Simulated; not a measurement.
# TiZnO3: one candidate structure, part 2 of 3

Where does TiZnO3 go from the start given, structure listed in a database for this formula (R-3, No. 148)?

DFT PBEsol, scalar-relativistic, plane waves, PAW. Earlier steps stand in the parts before.

**3. Rough relaxation on the coarse mesh**

input.yaml

```yaml
crystal:
  lattice:
    - [2.5646001296, 1.4806725752, 4.6946236358]
    - [-2.5646001296, 1.4806725752, 4.6946236358]
    - [0.0, -2.9613451504, 4.6946236358]
  atoms:
    - { symbol: Ti, position: [0.145602, 0.145602, 0.145602] }
    - { symbol: Ti, position: [0.854398, 0.854398, 0.854398] }
    - { symbol: Zn, position: [0.360676, 0.360676, 0.360676] }
    - { symbol: Zn, position: [0.639324, 0.639324, 0.639324] }
    - { symbol: O, position: [0.436772, 0.77646, 0.0505] }
    - { symbol: O, position: [0.0505, 0.436772, 0.77646] }
    - { symbol: O, position: [0.77646, 0.0505, 0.436772] }
    - { symbol: O, position: [0.563228, 0.22354, 0.9495] }
    - { symbol: O, position: [0.22354, 0.9495, 0.563228] }
    - { symbol: O, position: [0.9495, 0.563228, 0.22354] }
basis:
  ecutwfc: 420
kpoints:
  mp_grid: { grid: [6, 6, 6] }
hamiltonian:
  xc: pbesol
scf:
  occupations: { method: gaussian, width: 0.1 }
  lower_state_search: "off"
output:
  forces: true
  stress: true
  eigenvalues: true
relax:
  adjacent_minimum: "off"
  f_tol: 0.04
  max_steps: 70
  cell: { stress_tol: 0.4 }
```

Command:

```
$ dft run input.yaml --threads 1 --pin off --max-ram 2560MiB --backend cpu --events-out ev --progress --plain --runs-dir out
```

Standard output:

```text
Warning: RAYON_NUM_THREADS=1 ignored (pool sized by the plan → 1); use --threads N
Engine: dft, aarch64-unknown-linux-gnu
Pseudopotentials: kind: paw
Pseudopotential: Ti, paw, valence charge 12, recommended cutoff 420 eV (normal), Ti.paw
Pseudopotential: Zn, paw, valence charge 12, recommended cutoff 420 eV (normal), Zn.paw
Pseudopotential: O, paw, valence charge 6, recommended cutoff 420 eV (normal), O.paw
Functional definition: PBEsol
  exchange = pbesol_x
  correlation = pbesol_c
Crystal: 10 atoms, lattice volume = 106.962 Å³
Basis set: ecut = 420 eV, 2109 PW (Γ), exchange–correlation on 80×80×80 points (8 copies of the dense FFT grid, shifted against one another)
Bands: 52, of which v1, the nominal top of the filled ones, is band 42 counted from 1 (41 counted from 0)
Symmetry: 6 space group operations
Space group: R-3 (ITA 148), of the structure as read, at distance tolerance 4.7e-5 Å
k-points: 40 of 216
Non-local potential: Ti, projectors of the file, l = 0: 3, l = 1: 2, l = 2: 3, l = 3: 1
Non-local potential: Zn, projectors of the file, l = 0: 2, l = 1: 2, l = 2: 3, l = 3: 1
Non-local potential: O, projectors of the file, l = 0: 2, l = 1: 2, l = 2: 1
PAW form: soft (Blöchl's): semilocal exchange-correlation on the pseudo side does not see the compensation charge
PAW frozen core: Ti, regenerated for the run's functional, and the local potential with it (the file was generated under x = pbe(κ = 0.804, μ = 0.2195149727645171), c = pbe(β = 0.06672455060314922))
PAW frozen core: Zn, regenerated for the run's functional, and the local potential with it (the file was generated under x = pbe(κ = 0.804, μ = 0.2195149727645171), c = pbe(β = 0.06672455060314922))
PAW frozen core: O, regenerated for the run's functional, and the local potential with it (the file was generated under x = pbe(κ = 0.804, μ = 0.2195149727645171), c = pbe(β = 0.06672455060314922))
PAW one-centre angular grid: Ti, 590 points (default); XC on 64 Gauss nodes
PAW one-centre angular grid: Zn, 590 points (default); XC on 64 Gauss nodes
PAW one-centre angular grid: O, 110 points (default); XC on 64 Gauss nodes
Initial density: superposition of atomic densities (neutral atoms: chi_scale 0, normalization atom), corrected by the library's trained network
Initial wavefunctions: pseudopotential atomic-orbital guess
Functional: x = pbesol(κ = 0.804, μ = 0.12345679012345678), c = pbesol(β = 0.046)
SCF iter   1: F=—  HF=-14883.893924 eV  |F-HF|=—  |Δ(HF+E_count)|=         —  Δρ=1.96e-2  dr2=3.53e-1  ethr=1.77e-3  ⟨swp⟩=5.5  Hψ=8215  notcnv=0
preconditioner: auto → Resta (q_TF=auto, 2.621 Å⁻¹)  ε∞=10.1  [insulator: Δε(μ)=2.894 eV  Ē_g=9.834 eV  σ=0.100 eV  W_gap=1.00  n_scr=26 (ndim 8)  ℏωp=29.6 eV  f_vac=0.017  D(μ)=0.00/eV (n_scr^D=0)  ε∞_Penn≈10.1]
SCF iter   2: F=—  HF=-14883.831221 eV  |F-HF|=—  |Δ(HF+E_count)|=   6.27e-2  Δρ=8.14e-3  dr2=7.70e-2  ethr=4.20e-4  ⟨swp⟩=2.5  Hψ=3853  notcnv=0  defer=158
SCF iter   3: F=—  HF=-14883.818837 eV  |F-HF|=—  |Δ(HF+E_count)|=   1.24e-2  Δρ=2.34e-3  dr2=5.25e-3  ethr=9.17e-5  ⟨swp⟩=2.1  Hψ=3047  notcnv=0  defer=158
SCF iter   4: F=—  HF=-14883.817903 eV  |F-HF|=—  |Δ(HF+E_count)|=   9.33e-4  Δρ=6.80e-4  dr2=3.36e-4  ethr=6.25e-6  ⟨swp⟩=2.0  Hψ=3275  notcnv=0  defer=158
SCF iter   5: F=—  HF=-14883.817938 eV  |F-HF|=—  |Δ(HF+E_count)|=   3.46e-5  Δρ=1.16e-4  dr2=1.50e-5  ethr=4.00e-7  ⟨swp⟩=3.0  Hψ=3379  notcnv=0  defer=158
SCF iter   6: F=—  HF=-14883.817940 eV  |F-HF|=—  |Δ(HF+E_count)|=   1.79e-6  Δρ=1.00e-4  dr2=6.68e-6  ethr=1.78e-8  ⟨swp⟩=2.0  Hψ=3050  notcnv=0  defer=158
SCF iter   7: F=—  HF=-14883.817939 eV  |F-HF|=—  |Δ(HF+E_count)|=   4.56e-7  Δρ=2.72e-5  dr2=9.03e-7  ethr=7.96e-9  ⟨swp⟩=2.0  Hψ=3042  notcnv=0  defer=158
SCF iter   8: F=—  HF=-14883.817939 eV  |F-HF|=—  |Δ(HF+E_count)|=   2.25e-7  Δρ=7.74e-6  dr2=1.27e-7  ethr=1.08e-9  ⟨swp⟩=2.2  Hψ=3066  notcnv=0  defer=158
SCF iter   9: F=-14883.817939 eV  HF=-14883.817939 eV  |F-HF|=3.49e-9  |Δ(HF+E_count)|=   2.53e-8  Δρ=2.50e-6  dr2=1.50e-8  ethr=1.19e-10  ⟨swp⟩=9.0  Hψ=7979  notcnv=0
SCF 1 converged in 9 iterations: F = -14883.817939 eV  dr2 = 1.50e-8
relax step   1: F+E_penalty+E_count = -14883.81793935 eV  Δ(F+E_penalty+E_count) = +0.000e0 eV  max|allowed force component| = 1.028e-1 eV/Å  Δτ_max = 0.0000 Å  P = -8.134 GPa  Ω = 106.962 Å³  (9 SCF iters, dr2 threshold 1.00e-7 eV, accepted)
Crystal: 10 atoms, lattice volume = 103.835 Å³
Basis set: ecut = 420 eV, 2073 PW (Γ), exchange–correlation on 80×80×80 points (8 copies of the dense FFT grid, shifted against one another)
Initial density: handed on by an earlier stage of this run
Initial wavefunctions: those handed on with the density
iter 1 solved again at ethr=1.61e-5 eV; its pass at ethr=3.10e-3 eV (dr2=1.35e-2 eV) is discarded
SCF iter   1: F=—  HF=-14883.941642 eV  |F-HF|=—  |Δ(HF+E_count)|=         —  Δρ=3.99e-3  dr2=1.44e-2  ethr=1.61e-5  ⟨swp⟩=1.0  Hψ=9112  notcnv=0
preconditioner: auto → Resta (q_TF=auto, 2.634 Å⁻¹)  ε∞=6.3  [insulator: Δε(μ)=3.133 eV  Ē_g=14.125 eV  σ=0.100 eV  W_gap=1.00  n_scr=26 (ndim 8)  ℏωp=32.6 eV  f_vac=0.013  D(μ)=0.00/eV (n_scr^D=0)  ε∞_Penn≈6.3]
SCF iter   2: F=—  HF=-14883.937900 eV  |F-HF|=—  |Δ(HF+E_count)|=   3.74e-3  Δρ=1.49e-3  dr2=3.70e-3  ethr=1.61e-5  ⟨swp⟩=2.0  Hψ=3380  notcnv=0
SCF iter   3: F=—  HF=-14883.937383 eV  |F-HF|=—  |Δ(HF+E_count)|=   5.17e-4  Δρ=9.31e-4  dr2=9.58e-4  ethr=4.40e-6  ⟨swp⟩=2.3  Hψ=3701  notcnv=0
SCF iter   4: F=—  HF=-14883.937234 eV  |F-HF|=—  |Δ(HF+E_count)|=   1.49e-4  Δρ=3.36e-4  dr2=1.39e-4  ethr=1.14e-6  ⟨swp⟩=2.0  Hψ=3074  notcnv=0
SCF iter   5: F=—  HF=-14883.937256 eV  |F-HF|=—  |Δ(HF+E_count)|=   2.11e-5  Δρ=1.16e-4  dr2=1.26e-5  ethr=1.66e-7  ⟨swp⟩=2.5  Hψ=3498  notcnv=0
SCF iter   6: F=—  HF=-14883.937261 eV  |F-HF|=—  |Δ(HF+E_count)|=   5.69e-6  Δρ=8.69e-5  dr2=5.05e-6  ethr=1.50e-8  ⟨swp⟩=2.0  Hψ=3205  notcnv=0
SCF iter   7: F=-14883.937259 eV  HF=-14883.937259 eV  |F-HF|=2.10e-7  |Δ(HF+E_count)|=   2.77e-6  Δρ=1.74e-5  dr2=2.77e-7  ethr=1.19e-9  ⟨swp⟩=3.2  Hψ=8162  notcnv=0
SCF 2 converged in 7 iterations: F = -14883.937259 eV  dr2 = 2.77e-7
relax step   2: F+E_penalty+E_count = -14883.93725873 eV  Δ(F+E_penalty+E_count) = -1.193e-1 eV  max|allowed force component| = 5.058e-2 eV/Å  Δτ_max = 0.0049 Å  P = -2.620 GPa  Ω = 103.835 Å³  energy of the carried Pulay correction = +1.562e-2 eV  (7 SCF iters, dr2 threshold 1.00e-6 eV, accepted)
Crystal: 10 atoms, lattice volume = 102.278 Å³
Basis set: ecut = 420 eV, 2019 PW (Γ), exchange–correlation on 80×80×80 points (8 copies of the dense FFT grid, shifted against one another)
iter 1 solved again at ethr=4.32e-6 eV; its pass at ethr=3.10e-3 eV (dr2=3.63e-3 eV) is discarded
SCF iter   1: F=—  HF=-14883.959386 eV  |F-HF|=—  |Δ(HF+E_count)|=         —  Δρ=2.20e-3  dr2=3.79e-3  ethr=4.32e-6  ⟨swp⟩=2.0  Hψ=9201  notcnv=0
preconditioner: auto → Resta (q_TF=auto, 2.640 Å⁻¹)  ε∞=6.3  [insulator: Δε(μ)=3.140 eV  Ē_g=14.200 eV  σ=0.100 eV  W_gap=1.00  n_scr=26 (ndim 8)  ℏωp=32.8 eV  f_vac=0.013  D(μ)=0.00/eV (n_scr^D=0)  ε∞_Penn≈6.3]
SCF iter   2: F=—  HF=-14883.958469 eV  |F-HF|=—  |Δ(HF+E_count)|=   9.17e-4  Δρ=8.96e-4  dr2=1.05e-3  ethr=4.32e-6  ⟨swp⟩=2.0  Hψ=3427  notcnv=0
SCF iter   3: F=—  HF=-14883.958332 eV  |F-HF|=—  |Δ(HF+E_count)|=   1.37e-4  Δρ=4.97e-4  dr2=2.51e-4  ethr=1.25e-6  ⟨swp⟩=2.3  Hψ=3657  notcnv=0
SCF iter   4: F=—  HF=-14883.958301 eV  |F-HF|=—  |Δ(HF+E_count)|=   3.16e-5  Δρ=1.70e-4  dr2=3.17e-5  ethr=2.98e-7  ⟨swp⟩=2.0  Hψ=3111  notcnv=0
SCF iter   5: F=—  HF=-14883.958307 eV  |F-HF|=—  |Δ(HF+E_count)|=   6.90e-6  Δρ=5.23e-5  dr2=2.46e-6  ethr=3.77e-8  ⟨swp⟩=2.0  Hψ=3004  notcnv=0
SCF iter   6: F=—  HF=-14883.958309 eV  |F-HF|=—  |Δ(HF+E_count)|=   1.36e-6  Δρ=4.00e-5  dr2=9.94e-7  ethr=1.19e-9  ⟨swp⟩=6.3  Hψ=8764  notcnv=0
SCF iter   7: F=-14883.958308 eV  HF=-14883.958308 eV  |F-HF|=4.27e-8  |Δ(HF+E_count)|=   5.90e-7  Δρ=8.47e-6  dr2=7.13e-8  ethr=1.18e-9  ⟨swp⟩=5.1  Hψ=7462  notcnv=0
SCF 3 converged in 7 iterations: F = -14883.958308 eV  dr2 = 7.13e-8
relax step   3: F+E_penalty+E_count = -14883.95830824 eV  Δ(F+E_penalty+E_count) = -2.105e-2 eV  max|allowed force component| = 3.873e-2 eV/Å  Δτ_max = 0.0057 Å  P = +0.215 GPa  Ω = 102.278 Å³  energy of the carried Pulay correction = +2.357e-2 eV  (7 SCF iters, dr2 threshold 1.00e-6 eV, accepted)
Initial wavefunctions: pseudopotential atomic-orbital guess (no wavefunctions were taken with the density)
iter 1 solved again at ethr=1.08e-7 eV; its pass at ethr=3.10e-3 eV (dr2=9.08e-5 eV) is discarded
SCF iter   1: F=—  HF=-14883.939377 eV  |F-HF|=—  |Δ(HF+E_count)|=         —  Δρ=3.74e-4  dr2=2.22e-5  ethr=1.08e-7  ⟨swp⟩=3.0  Hψ=12766  notcnv=0
preconditioner: auto → Resta (q_TF=auto, 2.640 Å⁻¹)  ε∞=6.4  [insulator: Δε(μ)=3.130 eV  Ē_g=14.196 eV  σ=0.100 eV  W_gap=1.00  n_scr=26 (ndim 8)  ℏωp=32.8 eV  f_vac=0.014  D(μ)=0.00/eV (n_scr^D=0)  ε∞_Penn≈6.4]
SCF iter   2: F=—  HF=-14883.939394 eV  |F-HF|=—  |Δ(HF+E_count)|=   1.68e-5  Δρ=2.07e-4  dr2=1.30e-5  ethr=2.64e-8  ⟨swp⟩=2.0  Hψ=3436  notcnv=0
SCF iter   3: F=—  HF=-14883.939392 eV  |F-HF|=—  |Δ(HF+E_count)|=   1.59e-6  Δρ=9.02e-5  dr2=1.97e-6  ethr=1.55e-8  ⟨swp⟩=2.0  Hψ=2840  notcnv=0
SCF iter   4: F=—  HF=-14883.939393 eV  |F-HF|=—  |Δ(HF+E_count)|=   5.13e-7  Δρ=1.29e-5  dr2=1.39e-7  ethr=2.35e-9  ⟨swp⟩=2.1  Hψ=3197  notcnv=0
SCF iter   5: F=—  HF=-14883.939393 eV  |F-HF|=—  |Δ(HF+E_count)|=   1.74e-9  Δρ=5.29e-6  dr2=2.81e-8  ethr=1.66e-10  ⟨swp⟩=2.0  Hψ=3248  notcnv=0
SCF iter   6: F=-14883.939393 eV  HF=-14883.939393 eV  |F-HF|=4.40e-9  |Δ(HF+E_count)|=   1.18e-9  Δρ=2.28e-6  dr2=2.21e-9  ethr=7.62e-12  ⟨swp⟩=4.2  Hψ=7024  notcnv=0
SCF 4 converged in 6 iterations: F = -14883.939393 eV  dr2 = 2.21e-9
relax step   4: F+E_penalty+E_count = -14883.93939257 eV  Δ(F+E_penalty+E_count) = +1.892e-2 eV  max|allowed force component| = 3.889e-2 eV/Å  Δτ_max = 0.0000 Å  P = -0.090 GPa  Ω = 102.278 Å³  stress off target by 1.97e-1 GPa  SCF on the basis re-selected at this cell (its energy is not comparable with the rows above)  (6 SCF iters)
basis re-selected at this cell: Δ(F+E_penalty+E_count) = +1.892e-2 eV, ΔP = -0.306 GPa vs the last step (what re-selecting the basis moved, of the pressure what is left beyond the Pulay correction that the steps carried, after the strain that the cell walked since its last selection, with what the two solves' SCF thresholds leave and, on support functions, any second-order correction that the steps lacked; it is no measure of the basis error at this ecutwfc). This SCF's stress stands 1.97e-1 GPa from its target on what of the cell is left free (relax.cell.stress_tol is 4.00e-1 GPa) and its largest allowed force component is 3.89e-2 eV/Å (relax.f_tol is 4.00e-2 eV/Å): within both
SCF converged after 6 iterations
Free energy (F): -14883.939393 eV
Harris-Foulkes:  -14883.939393 eV  (|F-HF|=4.40e-9)
Internal energy: -14883.939393 eV  (E = F + TS)
E sigma→0 (E₀):  -14883.939393 eV
Fermi energy:    10.301240 eV
--- Per-component energies (eV) ---
  E_band       = -242.554710
  E_kinetic    = 1858.624352
  E_local      = -6657.855187  (includes V_loc(G=0)·N_el)
  E_nonlocal   = 1542.477256
  E_hartree    = 2642.163777
  E_xc         = -902.511824
  E_vxc        = -910.320216  (∫ρ·V_xc dr)
  E_paw        = -6547.979401  (= ΣΔE_a)
  E_vpaw       = -1359.820136  (= ΣTr[D̂ρ^β])
  E_aug_tail   = 0.014047  (compensation charges beyond the density's cutoff)
  E_ewald      = -6820.957618
  E_core_change = 2.085206  (= ΣΔE_core)
  E_smearing   = -0.000000  (= −TS)
  E_closure    = -0.000000  (closes the sum)
  Σ components = -14883.939393   (vs F -14883.939393, Δ=0.00e0)
--- Forces (eV/Å), atoms counted from 1 ---
  atom   1  Ti     0.00000000    -0.00000000     0.03888567
  atom   2  Ti    -0.00000000     0.00000000    -0.03888567
  atom   3  Zn    -0.00000000     0.00000000     0.00609401
  atom   4  Zn     0.00000000    -0.00000000    -0.00609401
  atom   5  O      0.02067354    -0.01104144    -0.00065492
  atom   6  O     -0.00077461     0.02342453    -0.00065492
  atom   7  O     -0.01989893    -0.01238309    -0.00065492
  atom   8  O     -0.02067354     0.01104144     0.00065492
  atom   9  O      0.01989893     0.01238309     0.00065492
  atom  10  O      0.00077461    -0.02342453     0.00065492
  max |Σ_I F_I| component: 5.85e-18 eV/Å
--- Stress (GPa, compression-positive) ---
       -0.036895       0.000000      -0.000000
       -0.000000      -0.036895       0.000000
       -0.000000      -0.000000      -0.197195
  P = ⅓ Tr σ = -0.0903 GPa (-0.903 kbar)
--- Band table (eV; the first three rows and the last of 40) ---
  k-point 0: bands = ["-47.0209", "-46.9631", "-23.5895", "-23.5895", "-23.4290", "-23.3328", "-23.3197", "-23.3197", "-9.0623", "-7.5728", "-7.5728", "-7.3941", "-7.3359", "-7.3359", "3.0126", "3.7122", "3.7122", "3.7690", "3.7690", "4.1088", "4.3104", "4.3104", "4.3307", "4.3307", "4.5362", "5.1351", "5.3196", "5.3196", "5.7384", "5.8139", "5.8139", "6.3085", "6.3085", "6.5815", "6.8099", "7.3389", "7.3389", "8.2513", "8.2672", "8.2672", "8.5797", "8.5797", "12.1978", "12.6324", "12.6324", "12.6863", "12.8538", "12.8538", "13.6733", "15.0819", "15.0819", "15.3795"]
  k-point 1: bands = ["-47.0175", "-46.9666", "-23.5969", "-23.5808", "-23.4198", "-23.3598", "-23.3173", "-23.3072", "-8.9446", "-7.6280", "-7.5895", "-7.4636", "-7.3738", "-7.2947", "3.0742", "3.7013", "3.7460", "3.7992", "3.8390", "3.9027", "4.2117", "4.2960", "4.3374", "4.4330", "4.5381", "4.9728", "5.0569", "5.4675", "5.5644", "5.8567", "6.1078", "6.2678", "6.3740", "6.7757", "7.1059", "7.3522", "7.5249", "7.7740", "8.1428", "8.3527", "8.4317", "8.6845", "12.1150", "12.4177", "12.6314", "12.7799", "12.8565", "12.8799", "14.1589", "14.9309", "15.0688", "15.3019"]
  k-point 2: bands = ["-47.0088", "-46.9753", "-23.6105", "-23.5590", "-23.4029", "-23.3952", "-23.3213", "-23.2956", "-8.6286", "-7.7618", "-7.7179", "-7.5801", "-7.3807", "-7.2678", "3.1979", "3.5930", "3.7511", "3.7931", "3.8497", "3.9963", "4.1388", "4.2738", "4.3091", "4.4142", "4.5707", "4.8226", "4.8864", "5.3985", "5.6795", "5.9463", "6.0473", "6.2740", "6.5950", "6.7912", "7.1512", "7.5079", "7.6354", "7.8117", "8.0670", "8.3081", "8.4235", "8.6262", "12.0007", "12.1566", "12.5237", "12.7005", "12.9411", "13.0313", "14.5908", "14.9215", "15.0044", "15.2886"]
  k-point 39: bands = ["-47.0207", "-46.9633", "-23.5906", "-23.5906", "-23.4362", "-23.3281", "-23.3190", "-23.3190", "-8.5003", "-8.0838", "-7.5521", "-7.5521", "-7.3540", "-7.3540", "3.7778", "3.8708", "3.8708", "3.9201", "3.9536", "3.9536", "4.1228", "4.1228", "4.1381", "4.1381", "4.8422", "4.9866", "5.3835", "5.3835", "5.8926", "5.8926", "5.9819", "6.0162", "6.5321", "6.5321", "6.9785", "6.9785", "7.0435", "7.1147", "8.2737", "8.2737", "8.5020", "8.5020", "12.2392", "12.5357", "12.5357", "12.6400", "12.9906", "12.9906", "14.9536", "14.9536", "15.2756", "15.2756"]
--- Relaxed structure (3 steps of the walk, 3 accepted, 1 SCFs on fresh bases) ---
  F+E_penalty+E_count = -14883.93939257 eV   max|allowed force component| = 3.889e-2 eV/Å   (the final SCF, on the basis selected at the relaxed cell)
  cell:  # Å, volume = 102.2775 Å³
    - [2.5303097496089406, 1.460875015069857, 4.61149998622784]
    - [-2.5303097496089406, 1.460875015069857, 4.61149998622784]
    - [3.700068704434228e-17, -2.9217500301397137, 4.61149998622784]
  atoms:
    - { symbol: Ti, position: [0.14570212499996402, 0.14570212499996402, 0.14570212499996404] }
    - { symbol: Ti, position: [0.8542978750000361, 0.854297875000036, 0.854297875000036] }
    - { symbol: Zn, position: [0.36050311073744434, 0.36050311073744434, 0.3605031107374444] }
    - { symbol: Zn, position: [0.6394968892625558, 0.6394968892625557, 0.6394968892625557] }
    - { symbol: O, position: [0.4373961898366305, 0.7747915958655067, 0.050163726671504705] }
    - { symbol: O, position: [0.05016372667150465, 0.43739618983663064, 0.7747915958655068] }
    - { symbol: O, position: [0.7747915958655069, 0.05016372667150465, 0.43739618983663064] }
    - { symbol: O, position: [0.5626038101633694, 0.22520840413449317, 0.9498362733284954] }
    - { symbol: O, position: [0.22520840413449322, 0.9498362733284953, 0.5626038101633694] }
    - { symbol: O, position: [0.9498362733284954, 0.5626038101633694, 0.22520840413449322] }
```

Run time: 79 s. Hardware: 1 thread of Arm Neoverse V1, shared host; peak memory 0.47 GiB.

Step by step:

```
step  E - E(step 1) (eV/cell)  largest force component (eV/Å)  pressure (GPa)  volume (Å³)
   1                   0.0000                          0.1028           -8.13       106.96
   2                  -0.1193                          0.0506           -2.62       103.84
   3                  -0.1404                          0.0387            0.22       102.28
   4                  -0.1215                          0.0389           -0.09       102.28
```

Step 1 is the start. Step 4 repeats the geometry before it on a plane-wave basis chosen anew for that cell, so its energy need not be comparable with the rows above.

Lengths and angles in the start's conventional setting:

|  | before | after | change |
| --- | --- | --- | --- |
| a (Å) | 5.129 | 5.061 | -1.3 % |
| b (Å) | 5.129 | 5.061 | -1.3 % |
| c (Å) | 14.084 | 13.834 | -1.8 % |
| volume (Å³/atom) | 10.70 | 10.23 | -4.4 % |
| shortest distance (Å) | 1.886 | 1.867 | -1.0 % |
| space group (0.01 Å) | R-3 | R-3 | same |

Forces and stress were held to the start's 6 operations: a distortion of lower symmetry was not tested.

(Continued in part 3 of 3.)
